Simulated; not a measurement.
Relaxing KS

The calculation used DFT PBE, scalar-relativistic, plane waves, PAW. Cutoff 420 eV, Γ-centred k mesh, Gaussian smearing, no spin polarisation in the final step.

A relaxed cell is given with its space group left out.

```xyz
12
Lattice="8.5818 0.0000 0.0000 -4.2909 7.4321 0.0000 0.0000 0.0000 5.9166" Properties=species:S:1:pos:R:3 pbc="T T T"
K    -2.7570    4.7753    2.9583
K     1.5339    2.6568    2.9583
K     5.5140    0.0000    2.9583
K    -1.3194    2.2852    0.0000
K     2.9715    5.1469    0.0000
K     2.6388    0.0000    0.0000
S     4.2909    2.4774    1.0762
S     4.2909    2.4774    4.8404
S     0.0000    4.9547    4.8404
S     0.0000    4.9547    1.0762
S     0.0000    0.0000    4.0273
S     0.0000    0.0000    1.8893
```

Energies over the elements count from the elements' standard structures at the same level, with no empirical corrections.

Task: What space group does it have?

Result: P-62m (No. 189). Conventional cell: a = 8.582 Å, c = 5.917 Å. Around K on Wyckoff site g (3 atoms of the primitive cell) lie 6 S at 3.25–3.34 Å; around K on Wyckoff site f (3 atoms of the primitive cell) lie 6 S at 3.17–3.25 Å; S on Wyckoff site h (4 atoms of the primitive cell) is coordinated by 1 S at 2.15 Å; S on Wyckoff site e (2 atoms of the primitive cell) has 1 S at 2.14 Å.

Task: How far does it lie from the elements in energy?

Result: -0.950 eV/atom.

Task: Is it a metal?

Result: No, the gap on the 6×6×6 mesh is 1.44 eV.

The final run used a 6×6×6 mesh on its 12-atom cell and 0.02 eV smearing.

Cost: 2 runs of about 3.4 core-minutes in all, on Arm Neoverse V2 (shared hosts).